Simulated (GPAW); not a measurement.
# AlP (F-43m) in GPAW: further runs

Runs on AlP. Level: PBE. Tasks: dielectric tensor.

Program: GPAW 26.7.0. These are calculated values, not measurements. Logs are shortened: lines on timing, memory, paths and dates and some standing lists are left out, and cuts for length are marked. The log counts tension as positive stress, the text compression.

**What was measured.**

A printed reference work, textbook reports, for a bulk crystal of AlP: high-frequency dielectric constant 7.56.

How close the calculation comes is told below.

## (1) The structure

It takes space group F-43m (No. 216, cubic). Conventional cell: a = 5.340 Å, b = 5.340 Å, c = 5.340 Å, α = 90.00°, β = 90.00°, γ = 90.00°. P (site symmetry -43m) has 4 Al at 2.31 Å as nearest neighbours. Al (site symmetry -43m) has 4 P at 2.31 Å as nearest neighbours.

## (2) Dielectric tensor, PBE

File run.py:

```python
import numpy as np
from ase import Atoms
from ase.dft.bandgap import bandgap
from ase.io import write
from gpaw import GPAW, PW
from gpaw.response.df import DielectricFunction

atoms = Atoms(['P', 'Al'],
              cell=[[0.0, 2.6698619393, 2.6698619393],
                    [2.6698619393, 0.0, 2.6698619393],
                    [2.6698619393, 2.6698619393, 0.0]],
              scaled_positions=[[0.75, 0.75, 0.75],
                                [0.0, 0.0, 0.0]],
              pbc=True)

calc = GPAW(mode=PW(500),
            xc='PBE',
            kpts={'size': (7, 7, 7), 'gamma': True},
            occupations={'name': 'fermi-dirac', 'width': 0.001},
            nbands=11,
            convergence={'density': 1e-06},
            maxiter=150,
            txt='gpaw.txt')
atoms.calc = calc
energy = atoms.get_potential_energy()
calc.write('gs.gpw')
write('result.traj', atoms)
print(f'Energy: {energy:.6f} eV')
print('Fermi level:', round(calc.get_fermi_level(), 4), 'eV')
print(f'Gap: {bandgap(calc)[0]:.4f} eV, direct: {bandgap(calc, direct=True)[0]:.4f} eV')

for size in [(21, 21, 21)]:
    name = 'x'.join(str(n) for n in size)
    dense = calc.fixed_density(kpts={'size': size, 'gamma': True},
                               nbands=30, convergence={'bands': 24, 'eigenstates': 1e-7},
                               update_fermi_level=True, txt=f'dense-{name}.txt')
    dense.write(f'{name}.gpw', mode='all')
    df = DielectricFunction(f'{name}.gpw', frequencies=np.array([0.0]), hilbert=False, eta=0.001,
                            ecut=80, nbands=24, intraband=False, txt=f'df-{name}.txt')
    for xc in ['RPA']:
        for direction in ['x', 'y', 'z', [0, 1, 1], [1, 0, 1], [1, 1, 0]]:
            e0, e = df.get_macroscopic_dielectric_constant(xc=xc, direction=direction)
            print(f'{name} {xc} {direction}: {e0:.4f} without, {e:.4f} with local fields')
```

Potentials or basis: GPAW PAW data sets (gpaw-data 1.2.1), pw.

Started as:

```console
> OMP_NUM_THREADS=1 python run.py
```

gpaw.txt:

```text
__  _  _
 | _ |_)|_||  |
 |__||  | ||/\| - 26.7.0

Input parameters:
  mode=PW(ecut=500.0),
  convergence={'density': 1e-06},
  kpts=MonkhorstPack(size=(7, 7, 7), gamma=True),
  maxiter=150,
  nbands=11,
  occupations=Occupations(name='fermi-dirac', width=0.001),
  xc=XC(name='PBE')

Diagonalizing LCAO Hamiltonian
Converting LCAO to pw mode

                    P

       Al

Atoms  # Å, Bohr magnetons
|   | symbol |        x |        y |        z |    initial magnetic moments |
|---|--------|----------|----------|----------|-----------------------------|
| 0 |      P | 4.004793 | 4.004793 | 4.004793 | ( 0.0000,  0.0000,  0.0000) |
| 1 |     Al | 0.000000 | 0.000000 | 0.000000 | ( 0.0000,  0.0000,  0.0000) |

Unit cell  # Å
| periodic |        x |        y |        z |  lengths |    angles |
|----------|----------|----------|----------|----------|-----------|
|      yes | 0.000000 | 2.669862 | 2.669862 | 3.775755 | 60.000000 |
|      yes | 2.669862 | 0.000000 | 2.669862 | 3.775755 | 60.000000 |
|      yes | 2.669862 | 2.669862 | 0.000000 | 3.775755 | 60.000000 |

Number of symmetries: 24
Symmetry operations  # r_c * U_cc + t_c -> r_c
|    | kind |            matrix            |
|----|------|------------------------------|
|  0 |  E   |  1, 0, 0,  0, 1, 0,  0, 0, 1 |
|  1 |  σ   |  1, 0, 0,  0, 0, 1,  0, 1, 0 |
|  2 |  σ   |  1, 0,-1,  0, 1,-1,  0, 0,-1 |
|  3 |  C3  |  1, 0,-1,  0, 0,-1,  0, 1,-1 |
|  4 |  C3  |  1,-1, 0,  0,-1, 1,  0,-1, 0 |
|  5 |  σ   |  1,-1, 0,  0,-1, 0,  0,-1, 1 |
|  6 |  σ   |  0, 1, 0,  1, 0, 0,  0, 0, 1 |
|  7 |  C3  |  0, 1, 0,  0, 0, 1,  1, 0, 0 |
|  8 |  C2  |  0, 1,-1,  1, 0,-1,  0, 0,-1 |
|  9 |  S4  |  0, 1,-1,  0, 0,-1,  1, 0,-1 |
| 10 |  C3  |  0, 0, 1,  1, 0, 0,  0, 1, 0 |
| 11 |  σ   |  0, 0, 1,  0, 1, 0,  1, 0, 0 |
| 12 |  S4  |  0, 0,-1,  1, 0,-1,  0, 1,-1 |
| 13 |  C3  |  0, 0,-1,  0, 1,-1,  1, 0,-1 |
| 14 |  S4  |  0,-1, 1,  1,-1, 0,  0,-1, 0 |
| 15 |  C2  |  0,-1, 1,  0,-1, 0,  1,-1, 0 |
| 16 |  C3  |  0,-1, 0,  1,-1, 0,  0,-1, 1 |
| 17 |  S4  |  0,-1, 0,  0,-1, 1,  1,-1, 0 |
| 18 |  S4  | -1, 1, 0, -1, 0, 1, -1, 0, 0 |
| 19 |  C3  | -1, 1, 0, -1, 0, 0, -1, 0, 1 |
| 20 |  C3  | -1, 0, 1, -1, 1, 0, -1, 0, 0 |
| 21 |  S4  | -1, 0, 1, -1, 0, 0, -1, 1, 0 |
| 22 |  σ   | -1, 0, 0, -1, 1, 0, -1, 0, 1 |
| 23 |  C2  | -1, 0, 0, -1, 0, 1, -1, 1, 0 |

BZ-sampling:
  Number of BZ points: 343
  Number of IBZ points: 20

  Monkhorst-Pack size: [7, 7, 7]
  Monkhorst-Pack shift: [0, 0, 0]

K-points  # in reciprocal-cell coordinates
|     |                                coordinates |     weight |
|-----|--------------------------------------------|------------|
|   0 | (  0.00000000,   0.00000000,   0.00000000) | 0.00291545 |
|   1 | (  0.14285714,   0.14285714,   0.00000000) | 0.01749271 |
|   2 | (  0.14285714,   0.14285714,   0.14285714) | 0.02332362 |
|   3 | (  0.28571429,   0.14285714,   0.14285714) | 0.03498542 |
|   4 | (  0.28571429,   0.28571429,   0.00000000) | 0.01749271 |
|   5 | (  0.28571429,   0.28571429,   0.14285714) | 0.06997085 |
|   6 | (  0.28571429,   0.28571429,   0.28571429) | 0.02332362 |
|   7 | (  0.42857143,  -0.28571429,  -0.28571429) | 0.03498542 |
|   8 | (  0.42857143,   0.28571429,  -0.42857143) | 0.13994169 |
|   9 | (  0.42857143,   0.28571429,  -0.28571429) | 0.06997085 |
| ... |                                            |            |
|  19 | (  0.42857143,   0.42857143,   0.42857143) | 0.02332362 |

Plane wave coefficients: 979
Cutoff: 500.0 eV

Spin-components: 1 (collinear spins)
Bands:           11
Projectors:      10
Spin-degeneracy: 2
Datatype:        complex128

Parallelization:
  kpt:    1
  domain: 1
  band:   1

Density:
  Valence electrons: 8.0
  Components: 1
  Grid points: [20 20 20]
  Charge: 0.0  # |e|

Potential:
  Grid points: [20 20 20]

species:
  P:
    name:    Phosphorus
    Z:       15.0
    valence: 5
    core:    10
    charge:  0.0  # [|e|]
    compensation charges:
      type: gauss
      rc: 0.30  # [Å]
      lmax: 2
    cutoffs:
      filter: 1.69  # [Å]
      core: 1.81  # [Å]
    projectors
    | kind |    occ | energy [eV] | rcut [Å] |
    |------|--------|-------------|----------|
    |   3s |  2.000 |     -13.968 |    0.953 |
    |   3p |  3.000 |      -5.506 |    0.953 |
    |    s |        |      13.244 |    0.953 |
    |    p |        |      21.705 |    0.953 |
    |    d |        |       0.000 |    0.953 |

    Using partial waves for P as LCAO basis

  Al:
    name:    Aluminium
    Z:       13.0
    valence: 3
    core:    10
    charge:  0.0  # [|e|]
    compensation charges:
      type: gauss
      rc: 0.34  # [Å]
      lmax: 2
    cutoffs:
      filter: 1.91  # [Å]
      core: 2.36  # [Å]
    projectors
    | kind |    occ | energy [eV] | rcut [Å] |
    |------|--------|-------------|----------|
    |   3s |  2.000 |      -7.753 |    1.085 |
    |   3p |  1.000 |      -2.712 |    1.085 |
    |    s |        |      19.459 |    1.085 |
    |    p |        |      24.499 |    1.085 |
    |    d |        |       0.000 |    1.085 |

    Using partial waves for Al as LCAO basis

Reference energy: -15906.336924  # eV

eigensolver:
  PPCG
  Converge bands: occupied
  niter=2

density mixing:
  MSR1-Mixer
  Pratt-step length: 0.05
  Maximum mixing coefficient: 0.75
  Old densities: 10
  SVD Regularization: 0.005
  Good broyden scale: 1.0
  Trust region scale: 1.0
  Backstep threshold: 4.0
  History deletion threshold: 6.0
  Fourier metric: weight=20.0, sigma=0.015

occupation numbers:
  Fermi-Dirac:
    width: 0.0010  # eV

poisson solver:
  ecut: 4000.0  # eV

xc functional:
  name: PBE with 2 nearest neighbor stencil

convergence criteria:
- Maximum integral of absolute [dens]ity change: 1e-06 electrons / valence electron
- Maximum [total energy] change in last 3 cyles: 0.0005 eV / valence electron
- Maximum integral of absolute [eigenst]ate change: 4e-08 eV^2 / valence electron
maximum number of iterations: 150

SCF iterations
|iter     | |      energy | eigst |  dens |
|---------|-|-------------|-------|-------|
|iter:   1| |  -10.488488 | -0.20 |       |
|iter:   2| |  -10.440094 | -2.34 | -0.77 |
|iter:   3| |  -10.227652 | -1.71 | -0.80 |
|iter:   4| |  -10.229747 | -3.20 | -1.48 |
|iter:   5| |  -10.230202c| -4.35 | -2.03 |
|iter:   6| |  -10.230232c| -5.91 | -2.75 |
|iter:   7| |  -10.230233c| -7.58c| -3.72 |
|iter:   8| |  -10.230233c| -8.66c| -4.18 |
|iter:   9| |  -10.230233c| -9.31c| -5.30 |
|iter:  10| |  -10.230233c| -9.76c| -5.78 |
|iter:  11| |  -10.230233c|-10.69c| -6.86c|

Converged in 11 steps
Energy contributions relative to reference atoms: (reference = -15906.336924)

Energy contributions:
  Kinetic:          21.412511
  Coulomb:         -18.248600
  Zero:             -0.025823
  External:          0.000000
  Xc:              -13.368321
  Entropy:          -0.000000
  Spinorbit:         0.000000
  ----------------------------
  Free energy:     -10.230233
  Extrapolated:    -10.230233

dipole moment: (-6.144418, -6.144418, -6.144418)  # |e|*Ang

Fermi level: 6.250
Eigenvalues  # (at kpt = [0.000, 0.000, 0.000])
| band index |      eig [eV] | occ [0-2] |
|------------|---------------|-----------|
|          0 |        -7.042 |     2.000 |
|          1 |         4.864 |     2.000 |
|          2 |         4.864 |     2.000 |
|          3 |         4.864 |     2.000 |
|          4 |         8.745 |     0.000 |
|          5 |         9.512 |     0.000 |
|          6 |         9.512 |     0.000 |
|          7 |         9.512 |     0.000 |
|          8 |        13.740 |     0.000 |
|          9 |        13.740 |     0.000 |
|         10 |        15.667 |     0.000 |

Gap: 1.578 eV
Transition (v -> c):
  (s=0, k=0, n=3, [0.00, 0.00, 0.00]) -> (s=0, k=16, n=4, [0.43, 0.43, 0.00])
Direct/indirect transitions are different
Direct gap: 3.750 eV
Transition at: (s=0, k=16, n=3, [0.43, 0.43, 0.00])
# Writing to gs.gpw (mode='')
```

stdout:

```text
Energy: -10.230233 eV
Fermi level: 6.2502 eV
Gap: 1.5785 eV, direct: 3.7503 eV
21x21x21 RPA x: 8.6216 without, 7.4423 with local fields
21x21x21 RPA y: 8.6216 without, 7.4423 with local fields
21x21x21 RPA z: 8.6216 without, 7.4423 with local fields
21x21x21 RPA [0, 1, 1]: 8.6216 without, 7.4423 with local fields
21x21x21 RPA [1, 0, 1]: 8.6216 without, 7.4423 with local fields
21x21x21 RPA [1, 1, 0]: 8.6216 without, 7.4423 with local fields
```

df-21x21x21.txt:

```text
FrequencyGridDescriptor(from 0.000 to 0.000 eV, 1 points)
FrequencyGridDescriptor(from 0.000 to 0.000 eV, 1 points)

Calculating chi0 body with:
    Ground state adapter containing:
    Number of spins: 1
    Number of kpoints: 9261
    Number of irreducible kpoints: 286
    Number of completely occupied states: 4
    Number of partially occupied states: 4

    Linear response parametrization:
    q_c: [0.0, 0.0, 0.0]
    Number of frequency points: 1
    Planewave cutoff: 80.0
    Number of bands: 24
    Number of planewaves: 59
    Broadening (eta): 0.001

Integrating chi0 body.

Symmetries of q_c:
    Direct symmetries (Uq -> q): 24
    Indirect symmetries (TUq -> q): 24
In total 48 allowed symmetries.

Integral kind: response function

Calculating chi0 optical extensions with:
    Ground state adapter containing:
    Number of spins: 1
    Number of kpoints: 9261
    Number of irreducible kpoints: 286
    Number of completely occupied states: 4
    Number of partially occupied states: 4

    Linear response parametrization:
    Number of frequency points: 1
    Planewave cutoff: 80.0
    Number of bands: 24
    Number of planewaves: 59
    Broadening (eta): 0.001
Integrating chi0 head and wings.

Symmetries of q_c:
    Direct symmetries (Uq -> q): 24
    Indirect symmetries (TUq -> q): 24
In total 48 allowed symmetries.

Integral kind: response function wings

Finished calculating chi0
```

It took 4.1 min on 1 thread of Intel Xeon at 2.50GHz (Skylake/Cascade Lake), shared host; peak memory 0.45 GiB.

Results:

| Quantity | Value |
| --- | --- |
| Free energy | -10.2302 eV |
| Band gap on the k mesh | 1.58 eV, indirect (least direct gap 3.75 eV) |
| Electronic dielectric tensor (diagonal) | 7.44 |

Electronic dielectric tensor:
```
7.44 0.00 0.00
0.00 7.44 0.00
0.00 0.00 7.44
```

Caveat: the long-wavelength limit can be off by a per cent or two; an odd mesh through Γ misses points on the zone boundary, where band edges often lie.

(Part 1 of 2 ends here.)
